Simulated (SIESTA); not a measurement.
Crystal: GaAs.

```xyz
2
Lattice="-2.4781 2.6317 1.4848 2.4781 -2.6317 1.4848 2.4781 2.6317 -1.4848" Properties=species:S:1:pos:R:3 pbc="T T T"
As    0.0000    0.0000    2.8284
Ga    0.0000    2.6317    0.3031
```

Measurements of this composition are mostly on another form, of space group No. 216.

Base run:

| Quantity | Value |
| --- | --- |
| Program | SIESTA 5.4.2 |
| Functional | PBEsol |
| Potentials or basis | PseudoDojo 0.4 standard (PBEsol files) |
| Basis | DZP (energy shift 0.003 Ry; two zetas on semicore shells) |
| Grid cutoff | 800 Ry |
| Energy shift | 0.003 Ry |
| k mesh | 10 × 10 × 10 |
| Occupations | fermi-dirac, width 0.05 eV |
| Spin | no spin polarisation |

Its results: band gap on the k mesh none (metal or under the smearing width); pressure -2.5 GPa; largest force 0.029 eV/Å.

Task: The run is repeated on the same cell with these changes: functional from PBEsol to LDA; potentials or basis from PseudoDojo 0.4 standard (PBEsol files) to PseudoDojo 0.4 standard (LDA files). What comes out?

Result: Band gap on the k mesh none (metal or under the smearing width); pressure -4.4 GPa; largest force 0.040 eV/Å.

Caveats: the basis of atomic orbitals isn't converged, which shifts pressures, moduli and gaps.

Wall time of the runs with 2 atoms in the input: PBEsol single point, 2.5 min; LDA single point, 2.5 min. They ran on one thread of Arm Neoverse V2. Launch command of the longer: `siesta < GaAs.fdf > GaAs.out 2>&1`. The times give a sense of scale, and aren't a controlled comparison. The hosts were shared, so the times are rough.
